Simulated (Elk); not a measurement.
# Deep levels in Re

```
Re
1.0
     2.76534    0.00000    0.00000
    -1.38267    2.39485    0.00000
     0.00000    0.00000    4.47358
Re
2
Direct
  0.33333 0.66667 0.25000
  0.66667 0.33333 0.75000
```

Atom numbers follow the list: Re1, Re2.

Conventional cell: a = 2.765 Å, b = 2.765 Å, c = 4.474 Å, α = 90.00°, β = 90.00°, γ = 120.00°. Around Re (atom 1) lie 12 Re at 2.75 to 2.77 Å.

Structure from Materials Project entry mp-8 (possibly hypothetical), not relaxed further.

Theory: DFT, PBE, all-electron APW+lo, Dirac cores, scalar-relativistic bands (Elk 11.2.3 with local patches).

The runs use a Γ-centred 14×14×8 k mesh, Fermi–Dirac smearing of 0.0272 eV, R·Kmax = 8 on the mean sphere radius, lmax = 10, no spin polarisation; no run of a second program bears this one out, and levels, gaps and moments can depend on Elk's basis and start.

Levels are Kohn–Sham eigenvalues in eV below the Fermi level. Cores are solved by the Dirac equation on point nuclei, without Breit or QED terms; the bands are scalar-relativistic. These are initial-state values: measured binding energies are usually larger (except deep s levels of the heaviest atoms), while splittings and shifts carry over better.

(1) List the core levels of Re1.

(2) What are the spin–orbit splittings of the core shells of Re1?

Answers

(1) 1s 71559.2, 2s 12394.0, 2p1/2 11857.6, 2p3/2 10417.7, 3s 2865.3, 3p1/2 2626.2, 3p3/2 2313.5, 3d3/2 1912.66, 3d5/2 1844.78, 4s 593.76, 4p1/2 494.05, 4p3/2 421.09, 4d3/2 257.58, 4d5/2 244.10.

(2) 2p 1439.9 eV, 3p 312.7 eV, 3d 67.9 eV, 4p 73.0 eV, 4d 13.5 eV.

Time and hardware: the Elk run behind this (2 atoms in its input) took 3.4 min of wall time on one thread (processor not recorded). Command: `OMP_NUM_THREADS=1 elk`.
